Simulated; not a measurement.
**LaSb: what relativity and spin–orbit coupling change**

```
La Sb
1.0
     0.00000    3.24500    3.24500
     3.24500    0.00000    3.24500
     3.24500    3.24500    0.00000
La Sb
1 1
Direct
  0.00000 0.00000 0.00000
  0.50000 0.50000 0.50000
```

Atom numbers follow the list: La1, Sb2.

Conventional cell: a = 6.490 Å, b = 6.490 Å, c = 6.490 Å, α = 90.00°, β = 90.00°, γ = 90.00°. La (atom 1) has 6 Sb at 3.25 Å as nearest neighbours. Sb (atom 2) is surrounded by 6 La at 3.25 Å.

The cell is COD entry 1537613, as deposited and not checked against the literature; nothing was relaxed.

One fixed cell is solved with PBE by LAPW (all electrons) under different relativistic treatments. Pressure is positive in compression.

Numerical set-up: a Γ-centred 10×10×10 k mesh, Fermi–Dirac smearing of 0.05 eV, basis error target 1 meV/atom, no spin polarisation.

```tsv
setting	P (GPa)	lowest level at Γ above −25 eV, from the valence-band top or, without a gap, the Fermi level (eV)
scalar-relativistic	1.52	?
non-relativistic	?	-14.76
with spin–orbit coupling	1.44	-17.91
```

Question: Fill in "lowest level at Γ above −25 eV, from the valence-band top or, without a gap, the Fermi level (eV)" for the row "scalar-relativistic".

Answer: -16.14.

Question: Fill in "P (GPa)" for the row "non-relativistic".

Answer: 3.43.

Run times: 3 timed runs behind this (inputs of 2 atoms) took 22 s to 2 min of wall time each, on one thread (processor not recorded). Launch command of the longest: `dft run input.yaml --threads 1 --pin off --max-ram 2048MiB --backend cpu --events-out ev --progress --plain --runs-dir out`. The program was a development build.
